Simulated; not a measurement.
Debugging a run that restarts from a saved state of NaMgF₃, space group Pm-3m (unnamed code's Python interface).

`restart.py`
```python
"""A run of NaMgF3 that can be started again."""

import dft as az


def main() -> None:
    lattice = az.Lattice.of(
        (3.876, 0.0, 0.0),
        (0.0, 3.876, 0.0),
        (0.0, 0.0, 3.876),
    )
    sites = [
        ("Na", (0.0, 0.0, 0.0)),
        ("Mg", (0.5, 0.5, 0.5)),
        ("F", (0.5, 0.5, 0.0)),
        ("F", (0.0, 0.5, 0.5)),
        ("F", (0.5, 0.0, 0.5)),
    ]
    xtal = az.Crystal(lattice=lattice)
    for symbol, position in sites:
        xtal = xtal.atom(symbol, position)

    model = (
        xtal.calculation()
        .occupations("Fixed")
        .functional("pbesol")
        .kpoints(4, 4)
        .basis(510)
        .forces()
        .checkpoint(write="state")
    )
    with az.exiting_at_sigterm():
        done = model.run(threads=1, backend="cpu", resume=True)
    print("returned:", type(done).__name__)
    print(f"F = {done.report['free_energy_ev']:.5f} eV, {done.report['n_iterations']} iterations")


if __name__ == "__main__":
    main()
```

```console
$ python restart.py
Traceback (most recent call last):
  File "restart.py", line 39, in <module>
    main()
    ~~~~^^
  File "restart.py", line 27, in main
    .kpoints(4, 4)
     ~~~~~~~^^^^^^
  ...
dft.errors.InputError: .kpoints: what is read by position is the divisions, one whole number for all three axes or three, or the one word "gamma", got (4, 4). The rest is named: spacing=, density=, length=, shift= (mesh steps: half a step is 0.5), center=, and points= for k-points listed one by one  [kpoints.mp_grid.grid]
```
(Library frames cut from the traceback.)

```console
$ python restart.py
Traceback (most recent call last):
  File "restart.py", line 39, in <module>
    main()
    ~~~~^^
  File "restart.py", line 27, in main
    .kpoints(4, 4)
     ~~~~~~~^^^^^^
  ...
dft.errors.InputError: .kpoints: what is read by position is the divisions, one whole number for all three axes or three, or the one word "gamma", got (4, 4). The rest is named: spacing=, density=, length=, shift= (mesh steps: half a step is 0.5), center=, and points= for k-points listed one by one  [kpoints.mp_grid.grid]
$ echo $?
1
```
(Library frames cut from the traceback.)

Find the fault and give the corrected script.

The fault: the mesh has two divisions, not one or three. Mended:

```diff
--- before
+++ after
@@ -26,3 +26,3 @@
         .functional("pbesol")
-        .kpoints(4, 4)
+        .kpoints(4, 4, 4)
         .basis(510)
```

With that change:

`python restart.py` gives:
```text
returned: RunOutcome
F = -5796.80989 eV, 6 iterations
```

`python restart.py` gives:
```text
returned: CompletedStep
F = -5796.80989 eV, 6 iterations
```

Absolute energies stand on the zero of these potentials, so only differences at equal settings mean something. A total without «per atom» is that of the cell as typed. Of the deposited cell: it was measured well above room temperature. The structure is a deposited one; some such entries were measured under pressure or heat, so a shift against it needn't be the functional's error alone. Wall time of the script: 2.1 s on 1 thread of Arm Neoverse V1 (shared host), peak memory 0.35 GiB.

(Lines on the test bed's own set-up are left out of the output.)
